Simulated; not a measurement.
**Step by step: Sb, 30 steps of 2.0 fs from 800 K**

Theory: DFT, r2SCAN, all-electron LAPW, scalar-relativistic.

Command: `dft run input.yaml --threads 2 --pin off --max-ram 4096MiB --backend cpu --events-out ev --progress --plain --runs-dir out` The run took 13 min on 2 threads of Intel(R) Xeon(R) 6975P-C (Granite Rapids), on a shared host, peak memory 1 GiB.

```yaml
crystal:
  lattice:
    - [-3.01, 3.01, 4.96]
    - [3.01, -3.01, 4.96]
    - [1.505, 1.505, -2.48]
  atoms:
    - { symbol: Sb, position: [0.0, 0.0, 0.0] }
    - { symbol: Sb, position: [0.0, 0.5, 0.0] }
    - { symbol: Sb, position: [0.5, 0.0, 0.0] }
    - { symbol: Sb, position: [0.5, 0.5, 0.0] }
kpoints:
  mp_grid: { grid: [4, 4, 9] }
scf:
  occupations: { method: fermi_dirac, width: 0.08 }
hamiltonian:
  xc: r2scan
  pseudopotentials: { kind: all_electron, lapw: { basis_error: 0.001 } }
output:
  forces: true
  stress: true
md:
  timestep: 2.0
  n_steps: 30
  ensemble: nve
  temperature: 800
  initial_velocities: maxwell_boltzmann
  seed: 418736
```

Spin–orbit coupling is left out, though it moves levels of the heavy atoms by tenths of an eV or more.

The geometry is COD entry 9013010, unchecked; take it as a test cell.

Each frame lists Cartesian positions (Å) and forces (eV/Å). Free energies count from the first step, -705567.1524 eV.

Step 0 (t = 0.0 fs): E = 0.0 meV, T = 800 K, conserved energy 0.0 meV

```
Sb    0.0000    0.0000    0.0000     0.000   0.000   0.000
Sb    1.5050   -1.5050    2.4800     0.000   0.000   0.000
Sb   -1.5050    1.5050    2.4800     0.000   0.000   0.000
Sb    0.0000    0.0000    4.9600     0.000   0.000   0.000
```

Step 1 (t = 2.0 fs): E = +0.5 meV, T = 799 K, conserved energy 0.0 meV

```
Sb    0.0043   -0.0021   -0.0034    -0.019   0.046   0.015
Sb    1.5039   -1.5115    2.4780     0.016   0.023   0.015
Sb   -1.5078    1.5142    2.4845     0.009  -0.041  -0.020
Sb   -0.0004   -0.0006    4.9609    -0.007  -0.027  -0.011
```

Step 2 (t = 4.0 fs): E = +1.8 meV, T = 795 K, conserved energy 0.0 meV

```
Sb    0.0086   -0.0042   -0.0068    -0.037   0.092   0.031
Sb    1.5029   -1.5180    2.4760     0.032   0.045   0.030
Sb   -1.5107    1.5234    2.4891     0.019  -0.083  -0.040
Sb   -0.0008   -0.0013    4.9617    -0.014  -0.055  -0.021
```

Step 3 (t = 6.0 fs): E = +4.1 meV, T = 789 K, conserved energy 0.0 meV

```
Sb    0.0129   -0.0062   -0.0101    -0.056   0.139   0.046
Sb    1.5019   -1.5245    2.4740     0.048   0.068   0.045
Sb   -1.5135    1.5326    2.4936     0.028  -0.125  -0.059
Sb   -0.0012   -0.0019    4.9625    -0.021  -0.082  -0.032
```

Step 4 (t = 8.0 fs): E = +7.2 meV, T = 781 K, conserved energy 0.0 meV

```
Sb    0.0171   -0.0082   -0.0135    -0.074   0.186   0.062
Sb    1.5008   -1.5309    2.4720     0.065   0.091   0.061
Sb   -1.5163    1.5418    2.4981     0.038  -0.168  -0.079
Sb   -0.0017   -0.0026    4.9634    -0.028  -0.109  -0.043
```

Step 5 (t = 10.0 fs): E = +11.3 meV, T = 771 K, conserved energy 0.0 meV

```
Sb    0.0214   -0.0102   -0.0168    -0.093   0.234   0.078
Sb    1.4998   -1.5374    2.4701     0.082   0.113   0.076
Sb   -1.5191    1.5509    2.5025     0.047  -0.212  -0.100
Sb   -0.0021   -0.0033    4.9642    -0.036  -0.136  -0.055
```

Step 6 (t = 12.0 fs): E = +16.2 meV, T = 758 K, conserved energy 0.0 meV

```
Sb    0.0256   -0.0120   -0.0201    -0.112   0.283   0.095
Sb    1.4989   -1.5438    2.4682     0.099   0.136   0.091
Sb   -1.5219    1.5599    2.5070     0.057  -0.256  -0.120
Sb   -0.0025   -0.0041    4.9650    -0.044  -0.163  -0.066
```

Step 7 (t = 14.0 fs): E = +21.9 meV, T = 743 K, conserved energy 0.0 meV

```
Sb    0.0297   -0.0138   -0.0234    -0.131   0.333   0.111
Sb    1.4979   -1.5501    2.4663     0.117   0.158   0.107
Sb   -1.5247    1.5688    2.5114     0.067  -0.302  -0.141
Sb   -0.0030   -0.0049    4.9658    -0.053  -0.189  -0.077
```

Step 8 (t = 16.0 fs): E = +28.5 meV, T = 727 K, conserved energy 0.0 meV

```
Sb    0.0339   -0.0155   -0.0267    -0.151   0.383   0.128
Sb    1.4970   -1.5564    2.4644     0.135   0.180   0.122
Sb   -1.5274    1.5777    2.5157     0.077  -0.348  -0.162
Sb   -0.0035   -0.0058    4.9665    -0.062  -0.215  -0.089
```

Step 9 (t = 18.0 fs): E = +36.0 meV, T = 708 K, conserved energy 0.0 meV

```
Sb    0.0380   -0.0171   -0.0299    -0.170   0.434   0.146
Sb    1.4962   -1.5627    2.4626     0.154   0.202   0.138
Sb   -1.5302    1.5864    2.5200     0.088  -0.395  -0.183
Sb   -0.0040   -0.0067    4.9673    -0.071  -0.241  -0.101
```

Step 10 (t = 20.0 fs): E = +44.0 meV, T = 687 K, conserved energy 0.0 meV

```
Sb    0.0420   -0.0185   -0.0330    -0.190   0.486   0.164
Sb    1.4954   -1.5688    2.4608     0.173   0.224   0.154
Sb   -1.5329    1.5950    2.5243     0.098  -0.443  -0.205
Sb   -0.0045   -0.0077    4.9680    -0.080  -0.267  -0.112
```

Step 11 (t = 22.0 fs): E = +52.7 meV, T = 665 K, conserved energy 0.0 meV

```
Sb    0.0460   -0.0197   -0.0361    -0.210   0.538   0.182
Sb    1.4946   -1.5750    2.4590     0.192   0.246   0.170
Sb   -1.5355    1.6035    2.5285     0.108  -0.492  -0.227
Sb   -0.0050   -0.0088    4.9686    -0.090  -0.292  -0.124
```

Step 12 (t = 24.0 fs): E = +62.0 meV, T = 641 K, conserved energy 0.0 meV

```
Sb    0.0499   -0.0208   -0.0392    -0.230   0.591   0.200
Sb    1.4939   -1.5810    2.4574     0.212   0.267   0.186
Sb   -1.5382    1.6118    2.5326     0.118  -0.541  -0.250
Sb   -0.0056   -0.0100    4.9692    -0.100  -0.317  -0.136
```

Step 13 (t = 26.0 fs): E = +71.8 meV, T = 615 K, conserved energy 0.0 meV

```
Sb    0.0537   -0.0217   -0.0422    -0.250   0.643   0.218
Sb    1.4933   -1.5869    2.4557     0.232   0.288   0.201
Sb   -1.5408    1.6200    2.5366     0.128  -0.590  -0.272
Sb   -0.0062   -0.0113    4.9698    -0.110  -0.341  -0.147
```

Step 14 (t = 28.0 fs): E = +81.9 meV, T = 589 K, conserved energy 0.0 meV

```
Sb    0.0574   -0.0224   -0.0451    -0.269   0.696   0.237
Sb    1.4927   -1.5928    2.4542     0.252   0.309   0.217
Sb   -1.5433    1.6279    2.5405     0.137  -0.639  -0.295
Sb   -0.0068   -0.0127    4.9704    -0.120  -0.365  -0.159
```

Step 15 (t = 30.0 fs): E = +92.4 meV, T = 562 K, conserved energy 0.0 meV

```
Sb    0.0611   -0.0229   -0.0479    -0.288   0.747   0.255
Sb    1.4922   -1.5985    2.4527     0.272   0.330   0.233
Sb   -1.5458    1.6357    2.5444     0.146  -0.687  -0.318
Sb   -0.0075   -0.0142    4.9708    -0.130  -0.389  -0.170
```

Step 16 (t = 32.0 fs): E = +103.0 meV, T = 535 K, conserved energy 0.0 meV

```
Sb    0.0647   -0.0232   -0.0507    -0.307   0.797   0.273
Sb    1.4918   -1.6042    2.4513     0.292   0.350   0.248
Sb   -1.5483    1.6432    2.5481     0.154  -0.735  -0.341
Sb   -0.0082   -0.0159    4.9713    -0.140  -0.412  -0.181
```

Step 17 (t = 34.0 fs): E = +113.7 meV, T = 507 K, conserved energy +0.1 meV

```
Sb    0.0681   -0.0232   -0.0533    -0.324   0.846   0.292
Sb    1.4915   -1.6097    2.4499     0.311   0.369   0.263
Sb   -1.5507    1.6505    2.5518     0.162  -0.781  -0.363
Sb   -0.0090   -0.0176    4.9716    -0.149  -0.434  -0.191
```

Step 18 (t = 36.0 fs): E = +124.3 meV, T = 480 K, conserved energy +0.1 meV

```
Sb    0.0715   -0.0229   -0.0559    -0.341   0.892   0.309
Sb    1.4913   -1.6152    2.4487     0.330   0.388   0.278
Sb   -1.5531    1.6576    2.5553     0.169  -0.825  -0.386
Sb   -0.0098   -0.0195    4.9719    -0.158  -0.455  -0.201
```

Step 19 (t = 38.0 fs): E = +134.6 meV, T = 453 K, conserved energy +0.1 meV

```
Sb    0.0748   -0.0223   -0.0584    -0.357   0.937   0.327
Sb    1.4912   -1.6205    2.4475     0.347   0.406   0.292
Sb   -1.5554    1.6644    2.5587     0.175  -0.868  -0.408
Sb   -0.0106   -0.0216    4.9722    -0.166  -0.476  -0.211
```

Step 20 (t = 40.0 fs): E = +144.6 meV, T = 428 K, conserved energy +0.1 meV

```
Sb    0.0779   -0.0215   -0.0608    -0.372   0.978   0.344
Sb    1.4913   -1.6256    2.4464     0.364   0.424   0.305
Sb   -1.5577    1.6709    2.5620     0.181  -0.907  -0.429
Sb   -0.0115   -0.0238    4.9724    -0.174  -0.495  -0.220
```

Step 21 (t = 42.0 fs): E = +154.1 meV, T = 403 K, conserved energy +0.1 meV

```
Sb    0.0810   -0.0203   -0.0631    -0.386   1.016   0.360
Sb    1.4914   -1.6307    2.4455     0.380   0.440   0.317
Sb   -1.5599    1.6771    2.5651     0.186  -0.944  -0.450
Sb   -0.0125   -0.0261    4.9725    -0.181  -0.512  -0.228
```

Step 22 (t = 44.0 fs): E = +162.9 meV, T = 381 K, conserved energy +0.1 meV

```
Sb    0.0839   -0.0188   -0.0652    -0.398   1.051   0.376
Sb    1.4916   -1.6356    2.4446     0.395   0.455   0.329
Sb   -1.5620    1.6831    2.5681     0.191  -0.977  -0.470
Sb   -0.0135   -0.0287    4.9725    -0.188  -0.529  -0.235
```

Step 23 (t = 46.0 fs): E = +170.8 meV, T = 360 K, conserved energy +0.1 meV

```
Sb    0.0867   -0.0170   -0.0673    -0.410   1.082   0.391
Sb    1.4920   -1.6403    2.4438     0.409   0.468   0.339
Sb   -1.5641    1.6887    2.5710     0.195  -1.006  -0.489
Sb   -0.0146   -0.0314    4.9725    -0.194  -0.544  -0.241
```

Step 24 (t = 48.0 fs): E = +177.8 meV, T = 342 K, conserved energy +0.1 meV

```
Sb    0.0893   -0.0148   -0.0692    -0.420   1.109   0.404
Sb    1.4925   -1.6449    2.4432     0.421   0.480   0.348
Sb   -1.5661    1.6940    2.5736     0.198  -1.032  -0.506
Sb   -0.0157   -0.0342    4.9724    -0.199  -0.557  -0.246
```

Step 25 (t = 50.0 fs): E = +183.8 meV, T = 327 K, conserved energy +0.1 meV

```
Sb    0.0918   -0.0123   -0.0710    -0.429   1.131   0.417
Sb    1.4932   -1.6494    2.4426     0.432   0.490   0.356
Sb   -1.5681    1.6990    2.5762     0.201  -1.053  -0.523
Sb   -0.0170   -0.0373    4.9722    -0.204  -0.568  -0.251
```

Step 26 (t = 52.0 fs): E = +188.6 meV, T = 315 K, conserved energy +0.1 meV

```
Sb    0.0942   -0.0094   -0.0726    -0.436   1.149   0.429
Sb    1.4939   -1.6537    2.4422     0.441   0.498   0.363
Sb   -1.5700    1.7036    2.5785     0.203  -1.070  -0.538
Sb   -0.0182   -0.0405    4.9719    -0.207  -0.578  -0.254
```

Step 27 (t = 54.0 fs): E = +192.1 meV, T = 306 K, conserved energy +0.1 meV

```
Sb    0.0965   -0.0062   -0.0741    -0.442   1.162   0.439
Sb    1.4949   -1.6578    2.4418     0.448   0.505   0.368
Sb   -1.5718    1.7079    2.5807     0.204  -1.082  -0.552
Sb   -0.0196   -0.0439    4.9716    -0.210  -0.585  -0.255
```

Step 28 (t = 56.0 fs): E = +194.3 meV, T = 300 K, conserved energy +0.1 meV

```
Sb    0.0986   -0.0026   -0.0755    -0.446   1.170   0.448
Sb    1.4959   -1.6618    2.4416     0.454   0.509   0.372
Sb   -1.5735    1.7119    2.5828     0.205  -1.088  -0.564
Sb   -0.0210   -0.0475    4.9711    -0.213  -0.591  -0.256
```

Step 29 (t = 58.0 fs): E = +195.2 meV, T = 298 K, conserved energy +0.1 meV

```
Sb    0.1006    0.0014   -0.0767    -0.448   1.173   0.455
Sb    1.4971   -1.6657    2.4415     0.457   0.511   0.374
Sb   -1.5752    1.7155    2.5846     0.205  -1.090  -0.574
Sb   -0.0224   -0.0512    4.9706    -0.214  -0.594  -0.256
```

Step 30 (t = 60.0 fs): E = +194.7 meV, T = 299 K, conserved energy +0.1 meV

```
Sb    0.1024    0.0057   -0.0778    -0.449   1.171   0.461
Sb    1.4985   -1.6693    2.4416     0.459   0.511   0.375
Sb   -1.5769    1.7188    2.5863     0.205  -1.087  -0.582
Sb   -0.0240   -0.0552    4.9700    -0.215  -0.595  -0.254
```

Problem. What is the mean temperature over the last 16 frames?

Solution. 393 K; so short a run of so small a cell isn't equilibrated.
